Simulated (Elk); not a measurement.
# AgRh (P-6m2) in Elk: settings compared

One crystal, AgRh, is run at these levels: PBEsol, LDA, PBE; tasks: band structure.

Everything below comes from runs of Elk 11.2.3 (patched build). Logs are shortened: lines on timing, memory, paths and dates and some standing lists are left out, and cuts for length are marked.

**1. The crystal as given**

It takes space group P-6m2 (No. 187, hexagonal). The conventional cell has a = 2.778 Å, b = 2.778 Å, c = 4.809 Å, α = 90.00°, β = 90.00°, γ = 120.00°. Ag (site symmetry -6m2) is surrounded by 6 Ag at 2.78 Å and 6 Rh at 2.89 Å. Rh (site symmetry -6m2) is surrounded by 6 Rh at 2.78 Å and 6 Ag at 2.89 Å.

The cell comes from a database or a generator and needn't be the stable form of this composition.

**2. Band structure, PBEsol**

Input file elk.in:

```
tasks
  0
  21

xctype
  22

rgkmax
  8.0

gmaxvr
  14.0

lmaxapw
  10

lmaxo
  10

nrmtscf
  1.5

nempty
  8

epspot
  1e-06

epsengy
  1e-05

maxscl
  120

stype
  3

swidth
  0.001837466

tforce
  .true.

plot1d
  8 80
  0.0 0.0 0.0
  0.5 0.0 0.0
  0.3333333333 0.3333333333 0.0
  0.0 0.0 0.0
  0.0 0.0 0.5
  0.5 0.0 0.5
  0.3333333333 0.3333333333 0.5
  0.0 0.0 0.5

sppath
  './'

avec
  5.24888098461 0.00000000000 0.00000000000
  -2.62444049231 4.54566427416 0.00000000000
  0.00000000000 0.00000000000 9.08694082233

atoms
  2
  'Ag.in'
  1
  0.0000000000 0.0000000000 0.5000000000   0.000 0.000 0.000
  'Rh.in'
  1
  0.6666666667 0.3333333333 0.0000000000   0.000 0.000 0.000

ngridk
  11 11 6
```

Input file Ag.in:

```
 'Ag'                                       : spsymb
 'silver'                                   : spname
  -47.0000                                  : spzn
   196631.6998                              : spmass
  0.291730E-06    2.4600    45.2731    600    : rminsp, rmt, rmaxsp, nrmt
  15                                        : nstsp
   1   0   1   2.00000  T                   : nsp, lsp, ksp, occsp, spcore
   2   0   1   2.00000  T
   2   1   1   2.00000  T
   2   1   2   4.00000  T
   3   0   1   2.00000  T
   3   1   1   2.00000  T
   3   1   2   4.00000  T
   3   2   2   4.00000  T
   3   2   3   6.00000  T
   4   0   1   2.00000  F
   4   1   1   2.00000  F
   4   1   2   4.00000  F
   4   2   2   4.00000  F
   4   2   3   6.00000  F
   5   0   1   1.00000  F
   1                                        : apword
    0.1500   0  F                           : apwe0, apwdm, apwve
   0                                        : nlx
   6                                        : nlorb
   0   2                                    : lorbl, lorbord
    0.1500   0  F                           : lorbe0, lorbdm, lorbve
    0.1500   1  F
   1   2                                    : lorbl, lorbord
    0.1500   0  F                           : lorbe0, lorbdm, lorbve
    0.1500   1  F
   2   2                                    : lorbl, lorbord
    0.1500   0  F                           : lorbe0, lorbdm, lorbve
    0.1500   1  F
   0   2                                    : lorbl, lorbord
    0.1500   0  F                           : lorbe0, lorbdm, lorbve
   -3.4920   0  T
   1   2                                    : lorbl, lorbord
    0.1500   0  F                           : lorbe0, lorbdm, lorbve
   -2.0961   0  T
   2   2                                    : lorbl, lorbord
    0.1500   0  F                           : lorbe0, lorbdm, lorbve
   -0.2735   0  T
```

Input file Rh.in:

```
 'Rh'                                       : spsymb
 'rhodium'                                  : spname
  -45.0000                                  : spzn
   187585.2511                              : spmass
  0.298142E-06    2.4600    45.1320    600    : rminsp, rmt, rmaxsp, nrmt
  15                                        : nstsp
   1   0   1   2.00000  T                   : nsp, lsp, ksp, occsp, spcore
   2   0   1   2.00000  T
   2   1   1   2.00000  T
   2   1   2   4.00000  T
   3   0   1   2.00000  T
   3   1   1   2.00000  T
   3   1   2   4.00000  T
   3   2   2   4.00000  T
   3   2   3   6.00000  T
   4   0   1   2.00000  F
   4   1   1   2.00000  F
   4   1   2   4.00000  F
   4   2   2   4.00000  F
   4   2   3   4.00000  F
   5   0   1   1.00000  F
   1                                        : apword
    0.1500   0  F                           : apwe0, apwdm, apwve
   0                                        : nlx
   6                                        : nlorb
   0   2                                    : lorbl, lorbord
    0.1500   0  F                           : lorbe0, lorbdm, lorbve
    0.1500   1  F
   1   2                                    : lorbl, lorbord
    0.1500   0  F                           : lorbe0, lorbdm, lorbve
    0.1500   1  F
   2   2                                    : lorbl, lorbord
    0.1500   0  F                           : lorbe0, lorbdm, lorbve
    0.1500   1  F
   0   2                                    : lorbl, lorbord
    0.1500   0  F                           : lorbe0, lorbdm, lorbve
   -3.0301   0  T
   1   2                                    : lorbl, lorbord
    0.1500   0  F                           : lorbe0, lorbdm, lorbve
   -1.8089   0  T
   2   2                                    : lorbl, lorbord
    0.1500   0  F                           : lorbe0, lorbdm, lorbve
   -0.2190   0  T
```

Potentials or basis: APW+lo.

Launch:

```console
$ OMP_NUM_THREADS=2 elk
```

INFO.OUT:

```text
┌─────────────────────────┐
│ Elk code version 11.2.3 │
└─────────────────────────┘

All units are atomic (Hartree, Bohr, etc.)

┌─────────────────────────────────────────────────┐
│ Ground-state run starting from atomic densities │
└─────────────────────────────────────────────────┘

Lattice vectors :
   5.248880985       0.000000000       0.000000000
  -2.624440492       4.545664274       0.000000000
   0.000000000       0.000000000       9.086940822

Reciprocal lattice vectors :
   1.197052348      0.6911184954      -0.000000000
   0.000000000       1.382236991       0.000000000
   0.000000000      -0.000000000      0.6914522093

Unit cell volume      :    216.8112346
Brillouin zone volume :    1.144083764

Muffin-tin inner radius fraction :   0.1000000000E-01

Nuclei treated as point charges

Species : 1 (Ag)
 parameters loaded from : Ag.in
 name : silver
 nuclear charge    :   -47.00000000
 electronic charge :    47.00000000
 atomic mass :    196631.6998
 muffin-tin radius :    2.460000000
 number of radial points in muffin-tin :    897
 inner part over the whole radius :   0.9876961862E-02
 number on inner part of muffin-tin    :    644
 approximate nuclear radius :   0.8648227117E-04
 number of mesh points to nuclear radius :    335
 atomic positions (lattice), magnetic fields (Cartesian) :
  1 :   0.00000000  0.00000000  0.00000000    0.00000000  0.00000000  0.00000000

Species : 2 (Rh)
 parameters loaded from : Rh.in
 name : rhodium
 nuclear charge    :   -45.00000000
 electronic charge :    45.00000000
 atomic mass :    187585.2511
 muffin-tin radius :    2.460000000
 number of radial points in muffin-tin :    897
 inner part over the whole radius :   0.9937782709E-02
 number on inner part of muffin-tin    :    644
 approximate nuclear radius :   0.8524867730E-04
 number of mesh points to nuclear radius :    334
 atomic positions (lattice), magnetic fields (Cartesian) :
  1 :   0.66666667  0.33333333  0.50000000    0.00000000  0.00000000  0.00000000

Total number of atoms per unit cell :    2
Total muffin-tin volume :    124.7165034
 ratio of muffin-tin to unit cell volume :   0.5752308160

Spin treatment :
 spin-unpolarised

Number of Bravais lattice symmetries :   24
Number of crystal symmetries         :   12
Crystal has no inversion symmetry
Complex Hermitian eigensolver will be used

k-point grid :     11    11     6
k-point offset :    0.000000000       0.000000000       0.000000000
k-point set is reduced with full crystal symmetry group
[... 88 lines left out ...]
   atom 1                    :    45.39354614     ( -0.1133691132E-05)
  species : 2 (Rh)
   atom 1                    :    43.50231605     ( -0.1089437085E-05)
 total in muffin-tins        :    88.89586220
 total calculated charge     :    92.00000876
 total charge                :    92.00000000
 error                       :   0.8761594813E-05

┌─────────────────┐
│ Loop number : 2 │
└─────────────────┘

Energies :
 Fermi                       :     0.15704652614920
 sum of occupied eigenvalues :     -6044.0387793159
 electron kinetic            :      10535.453631063
 core electron kinetic       :      10197.021657944
 Coulomb                     :     -20350.781014801
 Coulomb potential           :     -16214.732078361
 nuclear-nuclear             :     -1281.2830059820
 electron-nuclear            :     -21963.510559431
 Madelung                    :     -12243.414975621
 xc potential                :     -364.76033201790
 exchange                    :     -277.28407401036
 correlation                 :     -5.5562133848258
 electron entropic           :    -0.10624145936261E-02
 total energy                :     -10098.168733548
[... 9 lines left out ...]
Charges :
 core                        :    56.00000000
 valence                     :    36.00000000
 interstitial                :    3.096196537
 muffin-tins (core leakage)
  species : 1 (Ag)
   atom 1                    :    45.40856601     ( -0.1133701250E-05)
  species : 2 (Rh)
   atom 1                    :    43.49523746     ( -0.1089491725E-05)
 total in muffin-tins        :    88.90380346
 total calculated charge     :    92.00000871
 total charge                :    92.00000000
 error                       :   0.8708560671E-05

RMS change in Kohn-Sham potential (target) :   0.1345212125     (  0.1000000000E-05)
Absolute change in total energy (target)   :   0.4485747524E-01 (  0.1000000000E-04)

[... 13 loops left out; their totals and residuals stand in TOTENERGY.OUT and RMSDVS.OUT ...]

┌──────────────────┐
│ Loop number : 16 │
└──────────────────┘

Energies :
 Fermi                       :     0.28878645861204
 sum of occupied eigenvalues :     -6035.3984867975
 electron kinetic            :      10544.801766599
 core electron kinetic       :      10197.203818295
 Coulomb                     :     -20359.016410268
 Coulomb potential           :     -16207.644412275
 nuclear-nuclear             :     -1281.2830059820
 electron-nuclear            :     -21987.421118966
 Madelung                    :     -12255.194204130
 xc potential                :     -372.55584112168
 exchange                    :     -277.90588879292
 correlation                 :     -5.5592652142573
 electron entropic           :    -0.92943355896689E-03
 total energy                :     -10097.680727109
[... 9 lines left out ...]
Charges :
 core                        :    56.00000000
 valence                     :    36.00000000
 interstitial                :    2.772812458
 muffin-tins (core leakage)
  species : 1 (Ag)
   atom 1                    :    45.69732133     ( -0.1133938103E-05)
  species : 2 (Rh)
   atom 1                    :    43.52986621     ( -0.1091621534E-05)
 total in muffin-tins        :    89.22718754
 total calculated charge     :    92.00000734
 total charge                :    92.00000000
 error                       :   0.7335530697E-05

RMS change in Kohn-Sham potential (target) :   0.8648595472E-07 (  0.1000000000E-05)
Absolute change in total energy (target)   :   0.8973582226E-05 (  0.1000000000E-04)

Convergence targets achieved

┌──────────────────┐
│ Loop number : 17 │
└──────────────────┘

Energies :
 Fermi                       :     0.28878642048499
 sum of occupied eigenvalues :     -6035.3984914970
 electron kinetic            :      10544.801764382
 core electron kinetic       :      10197.203816163
 Coulomb                     :     -20359.016409537
 Coulomb potential           :     -16207.644411748
 nuclear-nuclear             :     -1281.2830059820
 electron-nuclear            :     -21987.421118527
 Madelung                    :     -12255.194203663
 xc potential                :     -372.55584413093
 exchange                    :     -277.90588880008
 correlation                 :     -5.5592652115500
 electron entropic           :    -0.92943361813850E-03
 total energy                :     -10097.680728601
[... 9 lines left out ...]
Charges :
 core                        :    56.00000000
 valence                     :    36.00000000
 interstitial                :    2.772812335
 muffin-tins (core leakage)
  species : 1 (Ag)
   atom 1                    :    45.69732132     ( -0.1133937729E-05)
  species : 2 (Rh)
   atom 1                    :    43.52986634     ( -0.1091622700E-05)
 total in muffin-tins        :    89.22718766
 total calculated charge     :    92.00000734
 total charge                :    92.00000000
 error                       :   0.7335531819E-05

┌──────────────────────────────┐
│ Self-consistent loop stopped │
└──────────────────────────────┘

Wrote STATE.OUT

Warning : forces can be off the total's slope at a low rgkmax or by a GGA

Forces :
 species :    1 (Ag)
  atom :    1
   Hellmann-Feynman          :     0.00000000    0.00000000    0.00000000
   IBS                       :    -0.00000000   -0.00000000    0.00000000
   total force               :     0.00000000    0.00000000    0.00000000
   total magnitude           :     0.00000000
 species :    2 (Rh)
  atom :    1
   Hellmann-Feynman          :    -0.00000000   -0.00000000    0.00000000
   IBS                       :     0.00000000    0.00000000    0.00000000
   total force               :    -0.00000000    0.00000000    0.00000000
   total magnitude           :     0.00000000
```

Run time: 50 s. Hardware: 2 threads of AMD EPYC 7R13 (Zen 3), shared host; peak memory 0.13 GiB.

Results:

- Free energy: -274771.8905 eV
- Band gap along the path: none (metal or under the smearing width)
- Density of states at the Fermi level: 3.03 states/eV per cell

Levels at the corners of the path, in eV from the Fermi level:
```csv
point,band 14,band 15,band 16,band 17,band 18,band 19,band 20,band 21,band 22,band 23
Γ,-3.01,-3.01,-1.80,-1.80,0.11,0.13,0.13,5.31,17.67,18.22
M,-2.66,-2.11,-1.62,-0.08,1.12,1.83,3.98,8.42,8.66,11.70
K,-2.21,-1.87,-1.30,-0.92,-0.53,5.20,5.39,5.61,11.42,11.86
Γ,-3.01,-3.01,-1.80,-1.80,0.11,0.13,0.13,5.31,17.67,18.22
A,-3.10,-3.10,-2.48,-1.59,-1.59,0.11,0.11,11.60,12.57,17.96
L,-2.11,-1.70,-0.58,-0.17,1.13,1.67,2.43,6.46,7.87,14.98
H,-2.18,-1.96,-1.73,-1.14,0.03,5.45,6.93,7.19,7.89,8.45
A,-3.10,-3.10,-2.48,-1.59,-1.59,0.11,0.11,11.60,12.57,17.96
```

**3. Band structure, LDA**

elk.in, as its differences from that of step 2:

```diff
@@ -5,3 +5,3 @@
 xctype
-  22
+  3
```

Ag.in is that of step 2.

Rh.in is that of step 2.

Potentials or basis: APW+lo.

Launch:

```console
$ OMP_NUM_THREADS=2 elk
```

Run time: 61 s. Hardware: 2 threads of AMD EPYC 7R13 (Zen 3), shared host; peak memory 0.13 GiB.

The run converged. Its results:

```yaml
Free_energy: -274647.7843 eV
Band_gap_along_the_path: none (metal or under the smearing width)
Density_of_states_at_the_Fermi_level: 3.03 states/eV per cell
```

Levels at the corners of the path, in eV from the Fermi level:
```csv
point,band 15,band 16,band 17,band 18,band 19,band 20,band 21,band 22
Γ,-3.02,-1.81,-1.81,0.13,0.13,0.14,5.26,17.75
M,-2.10,-1.62,-0.08,1.12,1.84,3.96,8.36,8.65
K,-1.87,-1.30,-0.92,-0.53,5.22,5.33,5.59,11.40
Γ,-3.02,-1.81,-1.81,0.13,0.13,0.14,5.26,17.75
A,-3.11,-2.48,-1.60,-1.60,0.11,0.11,11.60,12.55
L,-1.70,-0.58,-0.17,1.12,1.67,2.45,6.40,7.85
H,-1.96,-1.73,-1.14,0.03,5.45,6.93,7.20,7.79
A,-3.11,-2.48,-1.60,-1.60,0.11,0.11,11.60,12.55
```

[end of part 1 of 2]
